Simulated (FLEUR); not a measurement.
# TaRu (Cmmm) in FLEUR: further runs

One crystal, TaRu, is run at these levels: r2SCAN; tasks: band structure, equation of state.

Program: FLEUR MaX-R8.1 (later development tree). These are calculated values, not measurements. Logs are shortened: lines on timing, memory, paths and dates and some standing lists are left out, and cuts for length are marked.

## 1. Starting point

It takes space group Cmmm (No. 65, orthorhombic). Conventional cell: a = 3.308 Å, b = 4.683 Å, c = 4.162 Å, α = 90.00°, β = 90.00°, γ = 90.00°. Ta (site symmetry mmm) has 4 Ru at 2.66 Å and 4 Ta at 2.87 Å as nearest neighbours. Ru (site symmetry mmm) has 4 Ta at 2.66 Å and 4 Ru at 2.87 Å as nearest neighbours.

The cell comes from a database or a generator and needn't be the stable form of this composition.

## 2. Band structure, r2SCAN

inp.xml

```xml
<?xml version="1.0" encoding="UTF-8" standalone="no"?>
<fleurInput fleurInputVersion="0.39">
   <comment>
      TaRu                                                                                                
   </comment>
   <calculationSetup>
      <cutoffs Kmax="4.32" Gmax="13.4" GmaxXC="13.4" numbands="0"/>
      <scfLoop itmax="80" minDistance="0.0001" maxIterBroyd="30" imix="Anderson" alpha="0.05" precondParam="0.0" spinf="2.0" sdNocoIR="T"/>
      <coreElectrons ctail="F" frcor="F" kcrel="0" coretail_lmax="0"/>
      <xcFunctional name="LibXC" relativisticCorrections="F">
         <LibXCName exchange="mgga_x_r2scan" correlation="mgga_c_r2scan"/>
         <AuxGGA exchange="117" correlation="130"/>
      </xcFunctional>
      <magnetism jspins="1"/>
      <soc l_soc="F" theta="0.0" phi="0.0" spav="F"/>
      <expertModes spex="0" secvar="F"/>
      <geometryOptimization l_f="F" forcealpha="1.0" forcemix="BFGS" epsdisp="0.00001" epsforce="0.00001"/>
      <ldaU l_linMix="F" mixParam="0.05" spinf="1.0"/>
   </calculationSetup>
   <cell>
      <bzIntegration valenceElectrons="43.0" mode="hist" fermiSmearingEnergy="0.00183747">
         <kPointListSelection listName="default-1"/>
         <!-- k-points included here -->
         <xi:include xmlns:xi="http://www.w3.org/2001/XInclude" href="kpts.xml"> </xi:include>
[... 35 lines left out ...]
            <stateOccupation state="(4d5/2)" spinUp="2.100000" spinDown="2.100000"/>
         </electronConfig>
         <energyParameters s="5" p="5" d="4" f="4"/>
         <lo type="SCLO" l="0" n="4" eDeriv="0"/>
         <lo type="SCLO" l="1" n="4" eDeriv="0"/>
         <lo type="SCLO" l="1" n="4" eDeriv="1"/>
         <lo type="SCLO" l="2" n="4" eDeriv="2"/>
         <lo type="SCLO" l="3" n="4" eDeriv="2"/>
      </species>
   </atomSpecies>
   <atomGroups>
      <atomGroup species="Tantalum (Ta)">
         <relPos label="                   1">1.000/2.000 1.000/2.000 1.000/2.000</relPos>
         <force calculate="T" relaxXYZ="TTT"/>
      </atomGroup>
      <atomGroup species="Ruthenium (Ru)">
         <relPos label="                   2">.0000000000 .0000000000 .0000000000</relPos>
         <force calculate="T" relaxXYZ="TTT"/>
      </atomGroup>
   </atomGroups>
   <output dos="F" band="F" slice="F">
      <checks vchk="F" cdinf="F"/>
      <bandDOS minEnergy="-.5*Htr" maxEnergy="0.5*Htr" sigma="0.015" storeEVData="T"/>
      <vacuumDOS vacdos="F" integ="F" star="F" nstars="0" locx1="0.0" locy1="0.0" locx2="0.0" locy2="0.0" nstm="0" tworkf="0.0"/>
      <unfoldingBand unfoldBand="F" supercellX="1" supercellY="1" supercellZ="1"/>
      <plotting iplot="0" polar="F">
         <plot TwoD="T" vec1="  1.0  0.0  0.0" vec2="  0.0  1.0  0.0" vec3="  0.0  0.0  1.0" zero="  0.0  0.0  0.0" file="plot"/>
      </plotting>
      <chargeDensitySlicing numkpt="0" minEigenval="0.0" maxEigenval="0.0" nnne="0" pallst="F"/>
      <specialOutput eonly="F"/>
      <moessbauerParams electricFieldGradient="T" isomerShift="T" coreHyperfine="T" valenceHyperfine="T"/>
      <magneticCircularDichroism mcd="F" energyLo="-10.0" energyUp="0.0"/>
   </output>
  <!-- We include the file relax.xml here to enable relaxations (see documentation) -->
  <xi:include xmlns:xi="http://www.w3.org/2001/XInclude" href="relax.xml"> <xi:fallback/> </xi:include>
</fleurInput>
```

crystal.txt

```
TaRu
&input cartesian=F /
1.6541220000  -2.3416130000  0.0000000000
1.6541220000  2.3416130000  0.0000000000
0.0000000000  0.0000000000  4.1624230000
1.8897261246
1.0 1.0 1.0

2
73 0.5000000000  0.5000000000  0.5000000000
44 0.0000000000  0.0000000000  0.0000000000

&kpt div1=10 div2=10 div3=7 gamma=T /
```

inp.xml (bands)

```
<?xml version="1.0" encoding="UTF-8" standalone="no"?>
<fleurInput fleurInputVersion="0.39">
   <comment>
      TaRu                                                                                                
   </comment>
   <calculationSetup>
      <cutoffs Kmax="4.32" Gmax="13.4" GmaxXC="13.4" numbands="0"/>
      <scfLoop itmax="80" minDistance="0.0001" maxIterBroyd="30" imix="Anderson" alpha="0.05" precondParam="0.0" spinf="2.0" sdNocoIR="T"/>
      <coreElectrons ctail="F" frcor="F" kcrel="0" coretail_lmax="0"/>
      <xcFunctional name="LibXC" relativisticCorrections="F">
         <LibXCName exchange="mgga_x_r2scan" correlation="mgga_c_r2scan"/>
         <AuxGGA exchange="117" correlation="130"/>
      </xcFunctional>
      <magnetism jspins="1"/>
      <soc l_soc="F" theta="0.0" phi="0.0" spav="F"/>
      <expertModes spex="0" secvar="F"/>
      <geometryOptimization l_f="F" forcealpha="1.0" forcemix="BFGS" epsdisp="0.00001" epsforce="0.00001"/>
      <ldaU l_linMix="F" mixParam="0.05" spinf="1.0"/>
   </calculationSetup>
   <cell>
      <bzIntegration valenceElectrons="43.0" mode="hist" fermiSmearingEnergy="0.00183747">
         <kPointListSelection listName="path-1"/>
         <!-- k-points included here -->
         <xi:include xmlns:xi="http://www.w3.org/2001/XInclude" href="kpts.xml"> </xi:include>
      </bzIntegration>
[... 35 lines left out ...]
         </electronConfig>
         <energyParameters s="5" p="5" d="4" f="4"/>
         <lo type="SCLO" l="0" n="4" eDeriv="0"/>
         <lo type="SCLO" l="1" n="4" eDeriv="0"/>
         <lo type="SCLO" l="1" n="4" eDeriv="1"/>
         <lo type="SCLO" l="2" n="4" eDeriv="2"/>
         <lo type="SCLO" l="3" n="4" eDeriv="2"/>
      </species>
   </atomSpecies>
   <atomGroups>
      <atomGroup species="Tantalum (Ta)">
         <relPos label="                   1">1.000/2.000 1.000/2.000 1.000/2.000</relPos>
         <force calculate="T" relaxXYZ="TTT"/>
      </atomGroup>
      <atomGroup species="Ruthenium (Ru)">
         <relPos label="                   2">.0000000000 .0000000000 .0000000000</relPos>
         <force calculate="T" relaxXYZ="TTT"/>
      </atomGroup>
   </atomGroups>
   <output dos="F" band="T" slice="F">
      <checks vchk="F" cdinf="F"/>
      <bandDOS minEnergy="-.5*Htr" maxEnergy="0.5*Htr" sigma="0.015" storeEVData="T"/>
      <vacuumDOS vacdos="F" integ="F" star="F" nstars="0" locx1="0.0" locy1="0.0" locx2="0.0" locy2="0.0" nstm="0" tworkf="0.0"/>
      <unfoldingBand unfoldBand="F" supercellX="1" supercellY="1" supercellZ="1"/>
      <plotting iplot="0" polar="F">
         <plot TwoD="T" vec1="  1.0  0.0  0.0" vec2="  0.0  1.0  0.0" vec3="  0.0  0.0  1.0" zero="  0.0  0.0  0.0" file="plot"/>
      </plotting>
      <chargeDensitySlicing numkpt="0" minEigenval="0.0" maxEigenval="0.0" nnne="0" pallst="F"/>
      <specialOutput eonly="F"/>
      <moessbauerParams electricFieldGradient="T" isomerShift="T" coreHyperfine="T" valenceHyperfine="T"/>
      <magneticCircularDichroism mcd="F" energyLo="-10.0" energyUp="0.0"/>
   </output>
  <!-- We include the file relax.xml here to enable relaxations (see documentation) -->
  <xi:include xmlns:xi="http://www.w3.org/2001/XInclude" href="relax.xml"> <xi:fallback/> </xi:include>
</fleurInput>
```

Potentials or basis: all-electron, FLAPW.

The run is started by

```
$ inpgen -f crystal.txt -profile fastHighL
$ # inp.xml edited to the form shown
$ fleur_MPI
$ fleur_MPI   # second run, on inp.xml (bands)
```

Log:

```text
Welcome to FLEUR        (www.flapw.de)
      MaX-Release 8.1          (www.max-centre.eu)
 func_ids         498         497         498         497
 MetaGGA potential functional detected - V_tau will be computed
 Auxiliary Potential for radial basis: exchange=         117  correlation=         130
The functional 'Re-regularized SCAN exchange by Furness et al' is an exchange functional, it belongs to the 'MGGA' family and is defined in the reference(s):
[1] J. W. Furness, A. D. Kaplan, J. Ning, J. P. Perdew, and J. Sun.,  J. Phys. Chem. Lett. 11, 8208-8215 (2020)
[2] J. W. Furness, A. D. Kaplan, J. Ning, J. P. Perdew, and J. Sun.,  J. Phys. Chem. Lett. 11, 9248-9248 (2020)
The functional 'Re-regularized SCAN correlation by Furness et al' is a correlation functional, it belongs to the 'MGGA' family and is defined in the reference(s):
[1] J. W. Furness, A. D. Kaplan, J. Ning, J. P. Perdew, and J. Sun.,  J. Phys. Chem. Lett. 11, 8208-8215 (2020)
[2] J. W. Furness, A. D. Kaplan, J. Ning, J. P. Perdew, and J. Sun.,  J. Phys. Chem. Lett. 11, 9248-9248 (2020)
 Using same functional for VXC and EXC

 ========== k-point set info ==========
 Selected k-point list: default-1
 k-point list type: mesh
 10 x 10 x 7
 Number of k points: 124

 ------------Calculation Setup---------------------------
 Number of MPI-tasks      :            1
 Number of PE/node        :            1
 Number of OMP-threads    :            1
 Most efficient MPI parallelization for:
           1           2           4          31          62         124
 Additional eigenvalue parallelization possible
 Number of basis functions:          376
 Approximate size of matrices (H+S) per k-point:         0.002 GB
 --------------------------------------------------------
The functional 'Hammer, Hansen, and Norskov' is an exchange functional, it belongs to the 'GGA' family and is defined in the reference(s):
[1] B. Hammer, L. B. Hansen, and J. K. Nørskov.,  Phys. Rev. B 59, 7413 (1999)
The functional 'Perdew, Burke & Ernzerhof' is a correlation functional, it belongs to the 'GGA' family and is defined in the reference(s):
[1] J. P. Perdew, K. Burke, and M. Ernzerhof.,  Phys. Rev. Lett. 77, 3865 (1996)
[2] J. P. Perdew, K. Burke, and M. Ernzerhof.,  Phys. Rev. Lett. 78, 1396 (1997)
 Using same functional for VXC and EXC
 Using auxiliary GGA potential for the first iteration of MetaGGA calculation.
 Reset of history
 Reset of history
 Iteration:     1   Distance:      49.27958559 me/bohr^3
The functional 'Hammer, Hansen, and Norskov' is an exchange functional, it belongs to the 'GGA' family and is defined in the reference(s):
[1] B. Hammer, L. B. Hansen, and J. K. Nørskov.,  Phys. Rev. B 59, 7413 (1999)
The functional 'Perdew, Burke & Ernzerhof' is a correlation functional, it belongs to the 'GGA' family and is defined in the reference(s):
[1] J. P. Perdew, K. Burke, and M. Ernzerhof.,  Phys. Rev. Lett. 77, 3865 (1996)
[2] J. P. Perdew, K. Burke, and M. Ernzerhof.,  Phys. Rev. Lett. 78, 1396 (1997)
 Using same functional for VXC and EXC
 Iteration:     2   Distance:      45.28851729 me/bohr^3
The functional 'Hammer, Hansen, and Norskov' is an exchange functional, it belongs to the 'GGA' family and is defined in the reference(s):
[1] B. Hammer, L. B. Hansen, and J. K. Nørskov.,  Phys. Rev. B 59, 7413 (1999)
The functional 'Perdew, Burke & Ernzerhof' is a correlation functional, it belongs to the 'GGA' family and is defined in the reference(s):
[1] J. P. Perdew, K. Burke, and M. Ernzerhof.,  Phys. Rev. Lett. 77, 3865 (1996)
[2] J. P. Perdew, K. Burke, and M. Ernzerhof.,  Phys. Rev. Lett. 78, 1396 (1997)
 Using same functional for VXC and EXC
 Iteration:     3   Distance:      42.52646164 me/bohr^3
The functional 'Hammer, Hansen, and Norskov' is an exchange functional, it belongs to the 'GGA' family and is defined in the reference(s):
[1] B. Hammer, L. B. Hansen, and J. K. Nørskov.,  Phys. Rev. B 59, 7413 (1999)
The functional 'Perdew, Burke & Ernzerhof' is a correlation functional, it belongs to the 'GGA' family and is defined in the reference(s):
[1] J. P. Perdew, K. Burke, and M. Ernzerhof.,  Phys. Rev. Lett. 77, 3865 (1996)
[2] J. P. Perdew, K. Burke, and M. Ernzerhof.,  Phys. Rev. Lett. 78, 1396 (1997)
 Using same functional for VXC and EXC
 Iteration:     4   Distance:      26.03522815 me/bohr^3
The functional 'Hammer, Hansen, and Norskov' is an exchange functional, it belongs to the 'GGA' family and is defined in the reference(s):
[1] B. Hammer, L. B. Hansen, and J. K. Nørskov.,  Phys. Rev. B 59, 7413 (1999)
The functional 'Perdew, Burke & Ernzerhof' is a correlation functional, it belongs to the 'GGA' family and is defined in the reference(s):
[1] J. P. Perdew, K. Burke, and M. Ernzerhof.,  Phys. Rev. Lett. 77, 3865 (1996)
[2] J. P. Perdew, K. Burke, and M. Ernzerhof.,  Phys. Rev. Lett. 78, 1396 (1997)
 Using same functional for VXC and EXC
 Iteration:     5   Distance:       9.56379416 me/bohr^3
The functional 'Hammer, Hansen, and Norskov' is an exchange functional, it belongs to the 'GGA' family and is defined in the reference(s):
[1] B. Hammer, L. B. Hansen, and J. K. Nørskov.,  Phys. Rev. B 59, 7413 (1999)
The functional 'Perdew, Burke & Ernzerhof' is a correlation functional, it belongs to the 'GGA' family and is defined in the reference(s):
[1] J. P. Perdew, K. Burke, and M. Ernzerhof.,  Phys. Rev. Lett. 77, 3865 (1996)
[2] J. P. Perdew, K. Burke, and M. Ernzerhof.,  Phys. Rev. Lett. 78, 1396 (1997)
 Using same functional for VXC and EXC
 Iteration:     6   Distance:       6.56356135 me/bohr^3
The functional 'Hammer, Hansen, and Norskov' is an exchange functional, it belongs to the 'GGA' family and is defined in the reference(s):
[1] B. Hammer, L. B. Hansen, and J. K. Nørskov.,  Phys. Rev. B 59, 7413 (1999)
The functional 'Perdew, Burke & Ernzerhof' is a correlation functional, it belongs to the 'GGA' family and is defined in the reference(s):
[1] J. P. Perdew, K. Burke, and M. Ernzerhof.,  Phys. Rev. Lett. 77, 3865 (1996)
[2] J. P. Perdew, K. Burke, and M. Ernzerhof.,  Phys. Rev. Lett. 78, 1396 (1997)
 Using same functional for VXC and EXC
[... 54 lines left out ...]
[2] J. P. Perdew, K. Burke, and M. Ernzerhof.,  Phys. Rev. Lett. 78, 1396 (1997)
 Using same functional for VXC and EXC
 Iteration:    15   Distance:       0.00553503 me/bohr^3
The functional 'Hammer, Hansen, and Norskov' is an exchange functional, it belongs to the 'GGA' family and is defined in the reference(s):
[1] B. Hammer, L. B. Hansen, and J. K. Nørskov.,  Phys. Rev. B 59, 7413 (1999)
The functional 'Perdew, Burke & Ernzerhof' is a correlation functional, it belongs to the 'GGA' family and is defined in the reference(s):
[1] J. P. Perdew, K. Burke, and M. Ernzerhof.,  Phys. Rev. Lett. 77, 3865 (1996)
[2] J. P. Perdew, K. Burke, and M. Ernzerhof.,  Phys. Rev. Lett. 78, 1396 (1997)
 Using same functional for VXC and EXC
 Iteration:    16   Distance:       0.00101699 me/bohr^3
The functional 'Hammer, Hansen, and Norskov' is an exchange functional, it belongs to the 'GGA' family and is defined in the reference(s):
[1] B. Hammer, L. B. Hansen, and J. K. Nørskov.,  Phys. Rev. B 59, 7413 (1999)
The functional 'Perdew, Burke & Ernzerhof' is a correlation functional, it belongs to the 'GGA' family and is defined in the reference(s):
[1] J. P. Perdew, K. Burke, and M. Ernzerhof.,  Phys. Rev. Lett. 77, 3865 (1996)
[2] J. P. Perdew, K. Burke, and M. Ernzerhof.,  Phys. Rev. Lett. 78, 1396 (1997)
 Using same functional for VXC and EXC
 Iteration:    17   Distance:       0.00050460 me/bohr^3
The functional 'Hammer, Hansen, and Norskov' is an exchange functional, it belongs to the 'GGA' family and is defined in the reference(s):
[1] B. Hammer, L. B. Hansen, and J. K. Nørskov.,  Phys. Rev. B 59, 7413 (1999)
The functional 'Perdew, Burke & Ernzerhof' is a correlation functional, it belongs to the 'GGA' family and is defined in the reference(s):
[1] J. P. Perdew, K. Burke, and M. Ernzerhof.,  Phys. Rev. Lett. 77, 3865 (1996)
[2] J. P. Perdew, K. Burke, and M. Ernzerhof.,  Phys. Rev. Lett. 78, 1396 (1997)
 Using same functional for VXC and EXC
 Iteration:    18   Distance:       0.00014059 me/bohr^3
The functional 'Hammer, Hansen, and Norskov' is an exchange functional, it belongs to the 'GGA' family and is defined in the reference(s):
[1] B. Hammer, L. B. Hansen, and J. K. Nørskov.,  Phys. Rev. B 59, 7413 (1999)
The functional 'Perdew, Burke & Ernzerhof' is a correlation functional, it belongs to the 'GGA' family and is defined in the reference(s):
[1] J. P. Perdew, K. Burke, and M. Ernzerhof.,  Phys. Rev. Lett. 77, 3865 (1996)
[2] J. P. Perdew, K. Burke, and M. Ernzerhof.,  Phys. Rev. Lett. 78, 1396 (1997)
 Using same functional for VXC and EXC
 Iteration:    19   Distance:       0.00001680 me/bohr^3

 ********************************************************************
 Run finished successfully
 Stop message:
   all done
 ********************************************************************
```

Wall time 2.9 min (1 thread of Arm Neoverse V1, shared host); peak memory 0.12 GiB.

What came out:

- Free energy: -548496.4291 eV
- Band gap along the path: none (metal or under the smearing width)
- Valence electrons inside the program's atomic spheres: Ta 24.45; Ru 13.94 (radii Ta 2.38, Ru 2.27 bohr)

Levels at the corners of the path, in eV from the Fermi level:
| point | band 19 | band 20 | band 21 | band 22 | band 23 | band 24 |
| --- | --- | --- | --- | --- | --- | --- |
| Γ | -2.84 | -1.68 | -0.33 | -0.27 | 1.07 | 2.46 |
| X | -3.95 | -1.65 | 1.27 | 1.67 | 2.50 | 3.17 |
| S | -2.83 | -1.95 | -1.53 | -0.82 | 0.00 | 3.05 |
| R | -3.21 | -0.28 | 0.64 | 0.84 | 1.09 | 2.46 |
| A | -3.29 | -2.95 | -2.48 | 1.01 | 1.46 | 3.46 |
| Z | -2.00 | -1.36 | -1.18 | -0.78 | -0.50 | 0.19 |
| Γ | -2.84 | -1.68 | -0.33 | -0.27 | 1.07 | 2.46 |
| Y | -4.34 | 0.41 | 1.17 | 2.01 | 3.27 | 4.27 |
| X1 | -3.95 | -1.65 | 1.27 | 1.67 | 2.50 | 3.17 |
| A1 | -3.29 | -2.95 | -2.48 | 1.01 | 1.46 | 3.46 |
| T | -3.03 | -2.27 | -1.16 | 0.16 | 1.22 | 1.99 |
| Y | -4.34 | 0.41 | 1.17 | 2.01 | 3.27 | 4.27 |
| Z | -2.00 | -1.36 | -1.18 | -0.78 | -0.50 | 0.19 |
| T | -3.03 | -2.27 | -1.16 | 0.16 | 1.22 | 1.99 |

Core levels (eV from the Fermi level):
| atom | levels |
| --- | --- |
| 1 Ta | 1s1/2 -67277.1, 2s1/2 -11546.9, 2p1/2 -11033.0, 2p3/2 -9762.7, 3s1/2 -2641.1, 3p1/2 -2413.2, 3p3/2 -2139.7, 4s1/2 -534.3, 3d3/2 -1755.8, 3d5/2 -1696.2, 4p1/2 -440.4, 4p3/2 -377.5, 4d3/2 -223.4, 4d5/2 -211.9 |
| 2 Ru | 1s1/2 -21924.2, 2s1/2 -3148.8, 2p1/2 -2908.7, 2p3/2 -2777.8, 3s1/2 -551.8, 3p1/2 -458.7, 3p3/2 -436.5, 3d3/2 -272.0, 3d5/2 -267.7 |

Caveat: the meta-GGA is that of a development version, with a GGA for the radial functions and cores and without core tails; spin-orbit coupling is left out, which moves the levels of the heavy elements.

(Continued in part 2 of 2.)
